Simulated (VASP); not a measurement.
The system is SrBrF.

```
Sr Br F
1.0
     4.22393    0.00000    0.00000
     0.00000    4.22393    0.00000
     0.00000    0.00000    7.38159
Sr Br F
2 2 2
Cartesian
  2.1120 0.0000 1.3648
  0.0000 2.1120 6.0168
  0.0000 2.1120 2.5913
  2.1120 0.0000 4.7903
  0.0000 0.0000 0.0000
  2.1120 2.1120 0.0000
```

The cell comes from a database or a generator and needn't be the stable form of this composition.

| Quantity | Value |
| --- | --- |
| Program | VASP 6.6.1 |
| Task | single point |
| Functional | PBE |
| Potentials or basis | VASP PAW PBE potentials, release 64 (Sr_sv, Br, F) |
| Cutoff | 520 eV |
| k mesh | 6 × 6 × 4 |
| Occupations | fermi-dirac, width 0.05 eV |
| Spin | no spin polarisation |

On this cell: pressure 1.5 GPa; largest force 0.086 eV/Å; band gap on the k mesh 5.18 eV, direct.

The same run follows on a disturbed copy (atoms moved at random, drawn with an rms of 0.05 Å):

```
CELL_PARAMETERS angstrom
4.22393 0.00000 0.00000
0.00000 4.22393 0.00000
0.00000 0.00000 7.38159
ATOMIC_POSITIONS crystal
Sr 0.48738 0.00715 0.18429
Sr 0.00118 0.48949 0.81168
Br 0.99617 0.49967 0.35236
Br 0.50283 0.99676 0.64418
F 0.99887 0.99712 0.99913
F 0.50522 0.50082 0.00001
```

What changes?

The energy moves by +1.6 meV/atom; pressure 1.4 GPa; largest force 0.254 eV/Å; band gap on the k mesh 5.15 eV, direct.

Forces on the atoms (eV/Å):
```
Sr   0.194 -0.139  0.086
Sr   0.007  0.146 -0.012
Br  -0.006  0.024  0.019
Br  -0.039 -0.020  0.024
F   -0.041 -0.007 -0.049
F   -0.115 -0.004 -0.067
```

Stress tensor (GPa, compression positive):
```
 1.43 -0.01  0.21
-0.01  1.42 -0.25
 0.21 -0.25  1.43
```

A k mesh can miss the band edges.

Of two timed runs behind this (PBE single point; inputs of 6 atoms), the shorter took 73 s of wall time and the longer 2.9 min, on one MPI rank of AMD EPYC 9R45 (Zen 5). Launch command: `mpirun -np 1 vasp_std > vasp.out`. The hosts were shared with other jobs.
